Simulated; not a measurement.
The system is CsBr.

```
Cs Br
1.0
     4.32562    0.00000    0.00000
     0.00000    4.32562    0.00000
     0.00000    0.00000    4.32562
Cs Br
1 1
Direct
  0.00000 0.00000 0.00000
  0.50000 0.50000 0.50000
```

The cell comes from a database or a generator and needn't be the stable form of this composition.

Base run:

| Item | Value |
| --- | --- |
| Program | unnamed code |
| Functional | PBEsol |
| Potentials or basis | all-electron LAPW, relativistic spinors |
| Cutoff | 101 eV (chosen from the basis error) |
| Basis error allowed | 0.001 eV/atom |
| k mesh | 4 × 4 × 4 |
| Occupations | fermi-dirac, width 0.05 eV |
| Spin | spin-orbit coupling, no magnetisation |

Its results: band gap on the k mesh 4.06 eV, direct; pressure -0.8 GPa.

Q: The run is repeated on the same cell with these changes: potentials or basis from all-electron LAPW, relativistic spinors to all-electron LAPW, scalar-relativistic; spin from spin-orbit coupling, no magnetisation to no spin polarisation. What comes out?

A: Band gap on the k mesh 4.23 eV, indirect (least direct gap 4.24 eV); pressure -0.8 GPa.

Spin-orbit coupling splits the band edges, which narrows the gap.

Caveats: spin-orbit coupling is left out, which moves the levels of the heavy elements (some runs).

Wall times with 2 atoms in the input: PBEsol band structure, 2.1 s; PBEsol band structure with spin-orbit coupling, 15 s. They ran on one thread of AMD EPYC 9R45 (Zen 5). Each time covers all that its run computed. The hosts were shared, so the times are rough. The program was a development build.
